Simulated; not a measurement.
# Energy and pressure of TaCo₂ against volume, without spin

All numbers below come from DFT PBE, scalar-relativistic, plane waves, PAW.

```cif
data_structure
_symmetry_space_group_name_H-M 'P 1'
_symmetry_Int_Tables_number 1
_cell_length_a 4.7447
_cell_length_b 4.7447
_cell_length_c 4.7447
_cell_angle_alpha 60.000
_cell_angle_beta 60.000
_cell_angle_gamma 60.000
_cell_volume 75.53
loop_
_atom_site_label
_atom_site_type_symbol
_atom_site_fract_x
_atom_site_fract_y
_atom_site_fract_z
_atom_site_occupancy
Ta1 Ta 0.50000 0.50000 0.50000 1
Ta2 Ta 0.75000 0.75000 0.75000 1
Co1 Co 0.12500 0.12500 0.12500 1
Co2 Co 0.62500 0.12500 0.12500 1
Co3 Co 0.12500 0.12500 0.62500 1
Co4 Co 0.12500 0.62500 0.12500 1
```

| Property | Result |
| --- | --- |
| plane-wave cutoff | 420 eV |
| Γ-centred k-mesh | 10×10×10 |
| occupation rule | Gaussian smearing, 0.1 eV |
| spin treatment | unpolarised |

The cell is scaled evenly at fixed fractional positions, V₀ being the volume of the cell shown; start: no spin polarisation. Energies are extrapolated to zero smearing. A spin-polarised state can lie lower, at larger volumes above all.

| V/V₀ | E above lowest (meV/atom) | P (GPa) |
| --- | --- | --- |
| 0.800 | 615.6 | 93.8 |
| 0.860 | 270.9 | 54.9 |
| 0.920 | 82.3 | 26.9 |
| 0.960 | 21.1 | 12.7 |
| 1.000 | 0.0 | 1.3 |
| 1.040 | 11.1 | -7.9 |
| 1.100 | 75.0 | -18.5 |
| 1.180 | 223.9 | -28.0 |

Cost: 8 runs of about 1.2 core-minutes in all, on Arm Neoverse V2 (shared hosts).